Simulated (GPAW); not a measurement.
# CdS (Greenockite) (P6_3mc) in GPAW: notebook

One crystal, CdS (Greenockite), is run at these levels: SCAN, revPBE+D3(BJ); tasks: relaxation of cell and atoms.

All numbers are computed with GPAW 26.7.0; they aren't measurements. Logs are shortened: lines on timing, memory, paths and dates and some standing lists are left out, and cuts for length are marked. The log counts tension as positive stress, the text compression.

### 1 The crystal as given

The structure is hexagonal, space group P6_3mc (No. 186). The conventional cell has a = 4.150 Å, b = 4.150 Å, c = 6.737 Å, α = 90.00°, β = 90.00°, γ = 120.00°. Around Cd (site symmetry 3m) lie 4 S at 2.53 to 2.54 Å. S (site symmetry 3m) is surrounded by 4 Cd at 2.53 to 2.54 Å.

### 2 Relaxation of cell and atoms, SCAN, target pressure 5 GPa, at which the enthalpy is minimised

run.py reads:

```python
from ase.filters import FrechetCellFilter
from ase.io import read, write
from ase.optimize import LBFGS
from ase.units import GPa
from gpaw import GPAW, PW

atoms = read('CdS.cif')

calc = GPAW(mode=PW(600),
            xc='MGGA_X_SCAN+MGGA_C_SCAN',
            kpts={'size': (5, 5, 3), 'gamma': True},
            occupations={'name': 'fermi-dirac', 'width': 0.05},
            nbands=31,
            convergence={'density': 1e-06, 'energy': 1e-06, 'eigenstates': 1e-10},
            maxiter=150,
            txt='gpaw.txt')
atoms.calc = calc
opt = LBFGS(FrechetCellFilter(atoms, scalar_pressure=5 * GPa), trajectory='relax.traj', logfile='-')
done = opt.run(fmax=0.01, steps=60)
calc.write('gs.gpw')
write('result.traj', atoms)
print('Converged:', done)
print('Cell:', atoms.cell.cellpar().round(4))
print('Volume:', round(atoms.get_volume(), 4))
print(atoms.get_scaled_positions().round(5))
```

CdS.cif reads:

```cif
data_CdS
_cell_length_a 4.15000000
_cell_length_b 4.15000000
_cell_length_c 6.73700000
_cell_angle_alpha 90.00000000
_cell_angle_beta 90.00000000
_cell_angle_gamma 120.00000000
_space_group_name_H-M_alt 'P6_3mc'
_space_group_name_Hall 'P 6c -2c'
_space_group_IT_number 186
loop_
_space_group_symop_operation_xyz
'x,y,z'
'x-y,x,z+1/2'
'-y,x-y,z'
'-x,-y,z+1/2'
'-x+y,-x,z'
'y,-x+y,z+1/2'
'y,x,z+1/2'
'x,x-y,z'
'x-y,-y,z+1/2'
'-y,-x,z'
'-x,-x+y,z+1/2'
'-x+y,y,z'
loop_
_atom_site_label
_atom_site_type_symbol
_atom_site_symmetry_multiplicity
_atom_site_Wyckoff_symbol
_atom_site_fract_x
_atom_site_fract_y
_atom_site_fract_z
_atom_site_occupancy
Cd1 Cd 2 b 0.6666666667 0.3333333333 0.5000000000 1
S1 S 2 b 0.6666666667 0.3333333333 0.8750000000 1
```

Potentials or basis: GPAW PAW data sets (gpaw-data 1.2.1), pw.

On the command line:

```bash
> OMP_NUM_THREADS=1 python run.py
```

gpaw.txt:

```text
__  _  _
 | _ |_)|_||  |
 |__||  | ||/\| - 26.7.0

Input parameters:
  mode=PW(ecut=600.0),
  convergence={'density': 1e-06, 'energy': 1e-06, 'eigenstates': 1e-10},
  kpts=MonkhorstPack(size=(5, 5, 3), gamma=True),
  maxiter=150,
  nbands=31,
  occupations=Occupations(name='fermi-dirac', width=0.05),
  xc=XC(name='MGGA_X_SCAN+MGGA_C_SCAN')

Diagonalizing LCAO Hamiltonian
Converting LCAO to pw mode

            S

            Cd
        S

        Cd

Atoms  # Å, Bohr magnetons
|   | symbol |        x |        y |        z |    initial magnetic moments |
|---|--------|----------|----------|----------|-----------------------------|
| 0 |     Cd | 2.075000 | 1.198002 | 3.368500 | ( 0.0000,  0.0000,  0.0000) |
| 1 |     Cd | 0.000000 | 2.396004 | 0.000000 | ( 0.0000,  0.0000,  0.0000) |
| 2 |      S | 2.075000 | 1.198002 | 5.894875 | ( 0.0000,  0.0000,  0.0000) |
| 3 |      S | 0.000000 | 2.396004 | 2.526375 | ( 0.0000,  0.0000,  0.0000) |

Unit cell  # Å
| periodic |         x |        y |        z |  lengths |     angles |
|----------|-----------|----------|----------|----------|------------|
|      yes |  4.150000 | 0.000000 | 0.000000 | 4.150000 |  90.000000 |
|      yes | -2.075000 | 3.594005 | 0.000000 | 4.150000 |  90.000000 |
|      yes |  0.000000 | 0.000000 | 6.737000 | 6.737000 | 120.000000 |

Number of symmetries: 6
Symmetry operations  # r_c * U_cc + t_c -> r_c
|   | kind |            matrix            |
|---|------|------------------------------|
| 0 |  σ   |  1, 1, 0,  0,-1, 0,  0, 0, 1 |
| 1 |  E   |  1, 0, 0,  0, 1, 0,  0, 0, 1 |
| 2 |  C3  |  0, 1, 0, -1,-1, 0,  0, 0, 1 |
| 3 |  σ   |  0,-1, 0, -1, 0, 0,  0, 0, 1 |
| 4 |  σ   | -1, 0, 0,  1, 1, 0,  0, 0, 1 |
| 5 |  C3  | -1,-1, 0,  1, 0, 0,  0, 0, 1 |

BZ-sampling:
  Number of BZ points: 75
  Number of IBZ points: 12

  Monkhorst-Pack size: [5, 5, 3]
  Monkhorst-Pack shift: [0, 0, 0]

K-points  # in reciprocal-cell coordinates
|     |                                coordinates |     weight |
|-----|--------------------------------------------|------------|
|   0 | (  0.00000000,   0.00000000,   0.00000000) | 0.01333333 |
|   1 | (  0.00000000,   0.00000000,   0.33333333) | 0.02666667 |
|   2 | (  0.20000000,   0.00000000,  -0.33333333) | 0.08000000 |
|   3 | (  0.20000000,   0.00000000,   0.00000000) | 0.08000000 |
|   4 | (  0.20000000,   0.00000000,   0.33333333) | 0.08000000 |
|   5 | (  0.40000000,  -0.20000000,   0.00000000) | 0.08000000 |
|   6 | (  0.40000000,  -0.20000000,   0.33333333) | 0.16000000 |
|   7 | (  0.40000000,   0.00000000,  -0.33333333) | 0.08000000 |
|   8 | (  0.40000000,   0.00000000,   0.00000000) | 0.08000000 |
|   9 | (  0.40000000,   0.00000000,   0.33333333) | 0.08000000 |
| ... |                                            |            |
|  11 | (  0.40000000,   0.40000000,   0.33333333) | 0.16000000 |

Plane wave coefficients: 3372
Cutoff: 600.0 eV

Spin-components: 1 (collinear spins)
Bands:           31
Projectors:      22
Spin-degeneracy: 2
Datatype:        complex128
[... 134 lines left out ...]
Fermi level: 3.960
Eigenvalues  # (at kpt = [0.000, 0.000, 0.000])
| band index |      eig [eV] | occ [0-2] |
|------------|---------------|-----------|
|          0 |        -9.697 |     2.000 |
|        ... |               |           |
|         10 |        -4.134 |     2.000 |
|         11 |        -3.808 |     2.000 |
|         12 |        -1.258 |     2.000 |
|         13 |         2.384 |     2.000 |
|         14 |         2.384 |     2.000 |
|         15 |         3.123 |     2.000 |
[... 8 lines left out ...]
|         24 |        11.217 |     0.000 |
|         25 |        11.217 |     0.000 |
|        ... |               |           |
|         30 |        15.192 |     0.000 |

Gap: 1.541 eV
Transition (v -> c):
  (s=0, k=0, n=17, [0.00, 0.00, 0.00]) -> (s=0, k=0, n=18, [0.00, 0.00, 0.00])
No difference between direct/indirect transitions

Stress tensor  # eV/Ang^3
|         x |         y |         z |
|-----------|-----------|-----------|
|  0.001159 | -0.000000 |  0.000000 |
| -0.000000 |  0.001159 |  0.000000 |
|  0.000000 |  0.000000 | -0.002446 |

Forces  # eV/Ang
|        x |       y |        z |
|----------|---------|----------|
| -0.00000 | 0.00000 | -0.06081 |  # Cd   0
| -0.00000 | 0.00000 | -0.06077 |  # Cd   1
| -0.00000 | 0.00000 |  0.07757 |  # S    2
|  0.00000 | 0.00000 |  0.07758 |  # S    3

Interpolating wave functions to new cell

            S

            Cd
        S

        Cd

Atoms  # Å, Bohr magnetons
|   | symbol |        x |        y |         z |    initial magnetic moments |
|---|--------|----------|----------|-----------|-----------------------------|
| 0 |     Cd | 2.068983 | 1.194528 |  3.358953 | ( 0.0000,  0.0000,  0.0000) |
| 1 |     Cd | 0.000000 | 2.389056 | -0.000866 | ( 0.0000,  0.0000,  0.0000) |
| 2 |      S | 2.068983 | 1.194528 |  5.880789 | ( 0.0000,  0.0000,  0.0000) |
| 3 |      S | 0.000000 | 2.389056 |  2.520970 | ( 0.0000,  0.0000,  0.0000) |

Unit cell  # Å
| periodic |         x |         y |         z |  lengths |     angles |
|----------|-----------|-----------|-----------|----------|------------|
|      yes |  4.137967 |  0.000000 | -0.000000 | 4.137967 |  90.000000 |
|      yes | -2.068983 |  3.583584 | -0.000000 | 4.137967 |  90.000000 |
|      yes | -0.000000 | -0.000000 |  6.719638 | 6.719638 | 120.000000 |

Number of symmetries: 6
Symmetry operations  # r_c * U_cc + t_c -> r_c
|   | kind |            matrix            |
|---|------|------------------------------|
| 0 |  σ   |  1, 1, 0,  0,-1, 0,  0, 0, 1 |
| 1 |  E   |  1, 0, 0,  0, 1, 0,  0, 0, 1 |
| 2 |  C3  |  0, 1, 0, -1,-1, 0,  0, 0, 1 |
| 3 |  σ   |  0,-1, 0, -1, 0, 0,  0, 0, 1 |
| 4 |  σ   | -1, 0, 0,  1, 1, 0,  0, 0, 1 |
| 5 |  C3  | -1,-1, 0,  1, 0, 0,  0, 0, 1 |

BZ-sampling:
  Number of BZ points: 75
  Number of IBZ points: 12

  Monkhorst-Pack size: [5, 5, 3]
  Monkhorst-Pack shift: [0, 0, 0]
[... 1153 lines left out ...]
Fermi level: 4.824
Eigenvalues  # (at kpt = [0.000, 0.000, 0.000])
| band index |      eig [eV] | occ [0-2] |
|------------|---------------|-----------|
|          0 |        -9.378 |     2.000 |
|        ... |               |           |
|         10 |        -3.512 |     2.000 |
|         11 |        -3.130 |     2.000 |
|         12 |        -0.911 |     2.000 |
|         13 |         3.074 |     2.000 |
|         14 |         3.074 |     2.000 |
|         15 |         3.891 |     2.000 |
[... 8 lines left out ...]
|         24 |        12.029 |     0.000 |
|         25 |        12.222 |     0.000 |
|        ... |               |           |
|         30 |        16.056 |     0.000 |

Gap: 1.703 eV
Transition (v -> c):
  (s=0, k=0, n=17, [0.00, 0.00, 0.00]) -> (s=0, k=0, n=18, [0.00, 0.00, 0.00])
No difference between direct/indirect transitions

Stress tensor  # eV/Ang^3
|         x |         y |         z |
|-----------|-----------|-----------|
| -0.031113 |  0.000000 |  0.000000 |
|  0.000000 | -0.031113 | -0.000000 |
|  0.000000 | -0.000000 | -0.031473 |

Forces  # eV/Ang
|        x |        y |       z |
|----------|----------|---------|
|  0.00000 |  0.00000 | 0.00776 |  # Cd   0
|  0.00000 |  0.00000 | 0.00778 |  # Cd   1
|  0.00000 | -0.00000 | 0.01000 |  # S    2
| -0.00000 | -0.00000 | 0.00999 |  # S    3

# Writing to gs.gpw (mode='')
```

stdout:

```text
Step          Energy          fmax
LBFGS:    0      -70.149265        0.813075
LBFGS:    1      -70.174152        0.720051
LBFGS:    2      -70.258522        0.076259
LBFGS:    3      -70.259341        0.036883
LBFGS:    4      -70.259407        0.030923
LBFGS:    5      -70.259491        0.009781
Converged: True
Cell: [  4.0527   4.0527   6.5906  90.      90.     120.    ]
Volume: 93.7439
[[0.66667 0.33333 0.49954]
 [0.33333 0.66667 0.99954]
 [0.66667 0.33333 0.87603]
 [0.33333 0.66667 0.37603]]
```

Wall time 5 min (1 thread of AMD EPYC 9R14 (Zen 4), shared host); peak memory 0.8 GiB.

What came out:

- Free energy: -73.1850 eV
- Relaxed volume: 23.44 Å³/atom
- Relaxed cell: a = 4.053 Å, b = 4.053 Å, c = 6.591 Å, α = 90.00°, β = 90.00°, γ = 120.00°
- Space group after relaxing (to 0.05 Å): P6_3mc (No. 186)
- Energy change on relaxing (the enthalpy is what falls): +25.0 meV/atom
- Ionic steps: 6
- Pressure after relaxing: 5.0 GPa
- Largest force after relaxing: 0.010 eV/Å
- Band gap on the k mesh: 1.70 eV, direct

Forces on the atoms (eV/Å):
```
Cd  0.000 0.000 0.008
Cd  0.000 0.000 0.008
S   0.000 0.000 0.010
S   0.000 0.000 0.010
```

Step by step:
| step | energy change (eV) | largest force (eV/Å) | pressure (GPa) | volume (Å³) |
| --- | --- | --- | --- | --- |
| 1 | 0.0000 | 0.0776 | 0.01 | 100.48 |
| 2 | 0.0013 | 0.0661 | 0.53 | 99.64 |
| 3 | 0.1141 | 0.0557 | 5.38 | 93.32 |
| 4 | 0.0980 | 0.0377 | 4.94 | 93.82 |
| 5 | 0.0985 | 0.0316 | 4.96 | 93.80 |
| 6 | 0.1001 | 0.0100 | 5.00 | 93.74 |

Final structure:
```
CELL_PARAMETERS angstrom
4.05271 0.00000 0.00000
-2.02635 3.50975 0.00000
0.00000 0.00000 6.59055
ATOMIC_POSITIONS crystal
Cd 0.66667 0.33333 0.49954
Cd 0.33333 0.66667 0.99954
S 0.66667 0.33333 0.87603
S 0.33333 0.66667 0.37603
```

Caveat: the real-space grid changes only in steps as the cell moves; the PAW data sets were made with another functional, which shifts forces and pressure a little. SCAN opens gaps a little over a GGA but as a rule still falls short of measured ones.

### 3 Relaxation of cell and atoms, revPBE+D3(BJ)

run.py reads:

```python
from ase.calculators.mixing import SumCalculator
from ase.filters import FrechetCellFilter
from ase.io import read, write
from ase.optimize import BFGS
from dftd3.ase import DFTD3
from gpaw import GPAW, PW

atoms = read('CdS.cif')

calc = GPAW(mode=PW(600),
            xc='revPBE',
            kpts={'size': (5, 5, 3), 'gamma': True},
            occupations={'name': 'fermi-dirac', 'width': 0.05},
            nbands=31,
            convergence={'density': 1e-05, 'energy': 1e-05},
            maxiter=150,
            txt='gpaw.txt')
atoms.calc = SumCalculator([calc, DFTD3(method='revpbe', damping='d3bj')])
opt = BFGS(FrechetCellFilter(atoms), trajectory='relax.traj', logfile='-')
done = opt.run(fmax=0.05, steps=100)
calc.write('gs.gpw')
write('result.traj', atoms)
print('Converged:', done)
print('Cell:', atoms.cell.cellpar().round(4))
print('Volume:', round(atoms.get_volume(), 4))
print(atoms.get_scaled_positions().round(5))
```

CdS.cif is that of step 2.

Potentials or basis: the program's PAW data sets (release 1.2.1) made for this functional, pw.

On the command line:

```bash
> OMP_NUM_THREADS=1 python run.py
```

Run time: 34 s. Hardware: 1 thread of AMD EPYC 9R14 (Zen 4), shared host; peak memory 0.23 GiB.

Results (log left out):

* Free energy: -13.8322 eV
* Relaxed volume: 24.83 Å³/atom
* Relaxed cell: a = 4.130 Å, b = 4.130 Å, c = 6.723 Å, α = 90.00°, β = 90.00°, γ = 120.00°
* Space group after relaxing (to 0.05 Å): P6_3mc (No. 186)
* Energy gained by relaxing: 1.0 meV/atom
* Ionic steps: 3
* Pressure after relaxing: -0.1 GPa
* Largest force after relaxing: 0.030 eV/Å
* Band gap on the k mesh: 1.34 eV, direct
* Dispersion energy per atom: -0.590 eV

Forces on the atoms (eV/Å):
```
Cd   0.000  0.000  0.030
Cd   0.000  0.000  0.029
S    0.000  0.000 -0.030
S    0.000  0.000 -0.029
```

Stress tensor (GPa, compression positive):
```
-0.07  0.00  0.00
 0.00 -0.07  0.00
 0.00  0.00 -0.29
```

The path:
| step | energy change (eV) | largest force (eV/Å) | pressure (GPa) | volume (Å³) |
| --- | --- | --- | --- | --- |
| 1 | 0.0000 | 0.0631 | -0.81 | 100.48 |
| 2 | -0.0009 | 0.0512 | -0.74 | 100.35 |
| 3 | -0.0039 | 0.0297 | -0.14 | 99.32 |

Final structure:
```yaml
crystal:
  lattice:
    - [4.13015, 0.00000, 0.00000]
    - [-2.06507, 3.57681, 0.00000]
    - [0.00000, 0.00000, 6.72345]
  atoms:
    - { symbol: Cd, position: [0.66667, 0.33333, 0.49897] }
    - { symbol: Cd, position: [0.33333, 0.66667, 0.99897] }
    - { symbol: S, position: [0.66667, 0.33333, 0.87604] }
    - { symbol: S, position: [0.33333, 0.66667, 0.37603] }
```

Levels at points of the mesh, in eV from the valence-band top:
| k point | band 15 | band 16 | band 17 | band 18 | band 19 | band 20 | band 21 | band 22 |
| --- | --- | --- | --- | --- | --- | --- | --- | --- |
| (0.00, 0.00, 0.00) | -0.76 | -0.05 | 0.00 | 0.00 | 1.34 | 2.88 | 6.50 | 6.50 |

Caveat: the real-space grid changes only in steps as the cell moves.
